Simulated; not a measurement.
# Si₂N₂O (Cmc2_1): the band gap by level of theory

All numbers come from an electronic-structure code. (Simulation; spin polarisation is off.)

The cell is a 10-atom cell of Si₂N₂O (Cmc2_1) from a materials database; cell and atoms were relaxed with r2SCAN. It is orthorhombic, Cmc2_1 (No. 36); a = 8.887 Å, b = 5.500 Å, c = 4.856 Å in the conventional setting, 11.87 Å³ an atom. Si is surrounded by 1 O at 1.62 Å and 3 N at 1.72–1.73 Å; N is surrounded by 3 Si at 1.72–1.73 Å; O is surrounded by 2 Si at 1.62 Å.

```yaml
crystal:
  lattice:
    - [4.44334, -2.75009, 0.00000]
    - [4.44334, 2.75009, 0.00000]
    - [0.00000, 0.00000, 4.85580]
  atoms:
    - { symbol: Si, position: [0.32746, 0.02607, 0.72910] }
    - { symbol: Si, position: [0.67254, 0.97393, 0.22910] }
    - { symbol: Si, position: [0.02607, 0.32746, 0.22910] }
    - { symbol: Si, position: [0.97393, 0.67254, 0.72910] }
    - { symbol: N, position: [0.34244, 0.09406, 0.38424] }
    - { symbol: N, position: [0.65756, 0.90594, 0.88424] }
    - { symbol: N, position: [0.09406, 0.34244, 0.88424] }
    - { symbol: N, position: [0.90594, 0.65756, 0.38424] }
    - { symbol: O, position: [0.21076, 0.78924, 0.78059] }
    - { symbol: O, position: [0.78924, 0.21076, 0.28059] }
```

Relaxed lattice by functional, symmetry kept:

| functional | k mesh | a (Å) | b (Å) | c (Å) | volume (Å³/atom) |
| --- | --- | --- | --- | --- | --- |
| PBE | 6×6×6 | 8.963 | 5.548 | 4.897 | 12.18 |
| r2SCAN | 6×6×6 | 8.887 | 5.500 | 4.856 | 11.87 |
| PBEsol | 6×6×6 | 8.921 | 5.518 | 4.865 | 11.97 |

Gaps on the r2SCAN cell, each the least over its mesh and the special points:

| level | k mesh | gap (eV) | kind | edges | least direct gap (eV) |
| --- | --- | --- | --- | --- | --- |
| PBE | 6×6×6 | 5.11 | direct | Γ | 5.11 |
| r2SCAN | 6×6×6 | 5.61 | direct | Γ | 5.61 |
| HSE06 | 4×4×4 | 6.61 | direct | Γ | 6.61 |
| PBE0 | 4×4×4 | 7.36 | direct | Γ | 7.36 |

PBE: smearing of 0.02 eV; the others have fixed occupations.
Wave cutoffs: 420 eV, 500 eV (r2SCAN).

HSE06 gives a direct gap of 6.61 eV at Γ.

r2SCAN covers 33 % of the step from PBE to HSE06, while HSE06 needs about 8 times r2SCAN's rough cost (on a coarser mesh). All these functionals give a gap of the same kind, direct.

r2SCAN (ground state on 4×4×4): The clamped-ion dielectric constant comes out as 2.99, 3.23 and 3.36 along x, y and z. Born charges, averaged over directions: Si +3.33, N -2.34, O -1.99 e.

On the PBEsol cell (a = 8.921 Å, b = 5.518 Å, c = 4.865 Å), with PBEsol: All optical modes at Γ are real, from 178 to 1052 cm⁻¹ without the longitudinal term; this says nothing of other wave vectors. With the long-range field the highest mode reaches 1198 cm⁻¹. The electronic dielectric tensor ε∞ is 3.18, 3.44 and 3.59 along x, y and z. With the ions relaxed, ε⁰ is 5.7, 6.4 and 6.8 along x, y and z. Born charges, averaged over directions: Si +3.33, N -2.34, O -1.99 e.

Time and hardware: 9 timed runs behind this needed 3.3 to 41 s of wall time each (median 14 s), on 4 threads of AMD EPYC 9B45 (Zen 5). Of these: PBE band structure, 3.3 s; r2SCAN single point, 4.5 s; PBE relaxation, 13 s; r2SCAN relaxation, 14 s; HSE06 single point, 40 s; PBE0 single point, 41 s. Launch command: `dft run input.yaml --threads 4 --pin off --max-ram 6451MiB --backend cpu --events-out ev --progress --plain --runs-dir out`. Each time covers all that its run computed. The hosts were shared with other jobs. The program was a development build.
